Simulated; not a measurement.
## Light or heavy electrons for an n-channel?

Plane-wave DFT, PBE, scalar-relativistic PAW potentials, cutoff 420 eV, no spin-orbit coupling; no spin polarisation. Relaxed crystals whose conduction band edge is a single valley at Γ; masses by central differences along the Cartesian axes of the standard setting. A star marks a structure that wasn't matched here to a measured phase, so it may never have been made and needn't be stable; unstarred phases aren't always the most stable ones.

| crystal | gap (eV) | gap kind | m_x | m_y | m_z (mₑ) |
| --- | --- | --- | --- | --- | --- |
| MgO (Fm-3m) | 4.46 | direct | 0.337 | 0.337 | 0.337 |
| Si₃N₄ (P6_3/m) | 4.25 | indirect | 1.46 | 1.46 | 0.218 |
| ZnSe (F-43m) | 1.15 | direct | 0.0906 | 0.0906 | 0.0906 |
| SnS₂ (I-42d)* | 1.89 | direct | 0.402 | 0.402 | 0.411 |

Problem. Take a film 3 nm thick, normal along z, current along x, at 300 K. Work out the injection velocity, the density-of-states capacitance and the confinement shift.

Solution. For a non-degenerate gas v_T = √(2k_BT/πm_x) = 5.38×10⁶ cm/s ÷ √(m_x/mₑ); one valley with both spins has C_Q = e²√(m_x m_y)/πħ² = 66.9 μF/cm² × √(m_x m_y)/mₑ; hard walls lift the first subband by ħ²π²/(2m_z t²) = 376 meV nm² ÷ (t² m_z/mₑ).
| crystal | v_T (10⁷ cm/s) | C_Q (μF/cm²) | shift (meV) |
| --- | --- | --- | --- |
| MgO (Fm-3m) | 0.93 | 22.5 | 124 |
| Si₃N₄ (P6_3/m) | 0.45 | 97.7 | 192 |
| ZnSe (F-43m) | 1.79 | 6.1 | 461 |
| SnS₂ (I-42d)* | 0.85 | 26.9 | 102 |

Problem. With a gate oxide of 1 nm equivalent thickness (3.45 μF/cm²), which gives the most current per gate overdrive in the ballistic limit?

Solution. The gate capacitance is the series value C_G = 1/(1/C_ox + 1/C_Q), and the current goes as C_G v_T: ZnSe (F-43m) 1.00, MgO (Fm-3m) 0.71, SnS₂ (I-42d)* 0.66, Si₃N₄ (P6_3/m) 0.38 (relative). For an isotropic mass C_G v_T peaks where C_Q = C_ox, at about 0.05 mₑ. The lightest mass wins here, since its C_Q of 6.1 μF/cm² costs less than its speed gains. C_Q is the degenerate value and v_T the non-degenerate one; at high drain bias only forward-going states fill, which halves C_Q, while degeneracy raises the velocity, so values within about 10 % of each other aren't ranked. Scattering and the charge centroid are left out, and so are side valleys, which confinement lifts less and can make the lowest. Members with gaps over 3 eV here are hard to dope and contact. Where the shift is over a third of the gap (ZnSe (F-43m)) the band isn't parabolic that far up, so the true shift is smaller and the mass larger. Semilocal functionals give gaps too small and so, as a rule, masses too light.

Cost: about 8.9 core-minutes for the runs cited, on AMD EPYC 9R45 (Zen 5), Intel Xeon Processor @ 2.50GHz (Skylake/Cascade Lake), Arm Neoverse V1 and other processors (shared hosts).